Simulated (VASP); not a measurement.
ZrBr in VASP: the effect of functional

ZrBr, a slab with vacuum:

```
Br Zr
1.0
     3.53121    0.00000    0.00000
     1.75347    3.06509    0.00000
     0.00000    0.00000   30.76719
Br Zr
4 4
Cartesian
  3.5141 2.0382 7.5000
  3.5003 2.0302 13.6012
  0.5676 0.3292 17.1660
  0.5538 0.3212 23.2672
  1.7485 1.0141 9.3841
  5.2659 3.0542 11.7171
  4.0866 2.3702 19.0501
  2.3194 1.3452 21.3830
```

Alike in all runs:

| Item | Value |
| --- | --- |
| Program | VASP 6.6.1 |
| Task | work function |
| Cutoff | 520 eV |
| k mesh | 7 × 7 × 1 |
| Occupations | fermi-dirac, width 0.05 eV |
| Spin | no spin polarisation |

```tsv
functional	potentials or basis	largest force (eV/Å)	work function (eV)
LDA	VASP PAW LDA potentials, release 64 (Br, Zr_sv)	0.48	3.85
PBE	VASP PAW PBE potentials, release 64 (Br, Zr_sv)	0.06	3.53
PBEsol	VASP PAW PBE potentials, release 64 (Br, Zr_sv)	0.27	3.60
RPBE	VASP PAW PBE potentials, release 64 (Br, Zr_sv)	0.25	3.42
revPBE	VASP PAW PBE potentials, release 64 (Br, Zr_sv)	0.20	3.42
BLYP	VASP PAW PBE potentials, release 64 (Br, Zr_sv)	0.43	3.36
PW91	VASP PAW PBE potentials, release 64 (Br, Zr_sv)	?	?
```

Problem. What does the run with functional PW91 give?

Solution. Largest force 0.06 eV/Å; work function 3.61 eV.

Caveats: the PAW data sets were made with another functional, which shifts forces and pressure a little (some runs).

Run times: 7 timed runs behind this took 5 to 6.6 min of wall time each (median 5.7 min), on one MPI rank of Intel Xeon Platinum 8488C (Sapphire Rapids). Launch command: `mpirun -np 1 vasp_std > vasp.out`. The hosts were shared with other jobs.
